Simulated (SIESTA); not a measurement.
The system is LuN.

```xyz
2
Lattice="0.0000 2.3830 2.3830 2.3830 0.0000 2.3830 2.3830 2.3830 0.0000" Properties=species:S:1:pos:R:3 pbc="T T T"
Lu    0.0000    0.0000    0.0000
N     2.3830    2.3830    2.3830
```

Base run:

| Property | Result |
| --- | --- |
| Program | SIESTA 5.4.2 |
| Functional | BLYP |
| Potentials or basis | PseudoDojo 0.4 standard (PBE files) |
| Basis | DZP (energy shift 0.003 Ry; two zetas on semicore shells) |
| Grid cutoff | 800 Ry |
| Energy shift | 0.003 Ry |
| k mesh | 10 × 10 × 10 |
| Occupations | fermi-dirac, width 0.05 eV |
| Spin | no spin polarisation |

Its results: band gap on the k mesh none (metal or under the smearing width); pressure 4.6 GPa.

Q: The run is repeated on the same cell with these changes: functional from BLYP to vdW-DF-cx. What comes out?

A: Band gap on the k mesh none (metal or under the smearing width); pressure -5.5 GPa.

Caveats: the potentials were made for another functional, which shifts forces and pressure; spin-orbit coupling is left out, which moves the levels of the heavy elements; the basis of atomic orbitals isn't converged, which shifts pressures, moduli and gaps.

Wall times with 2 atoms in the input: BLYP band structure, 1.9 min; vdW-DF-cx band structure, 2 min. They ran on one thread of Intel Xeon Platinum 8488C (Sapphire Rapids). Launch command of the longer: `siesta < LuN.fdf > LuN.out 2>&1`. This isn't a like-for-like benchmark. The hosts were shared, so the times are rough.
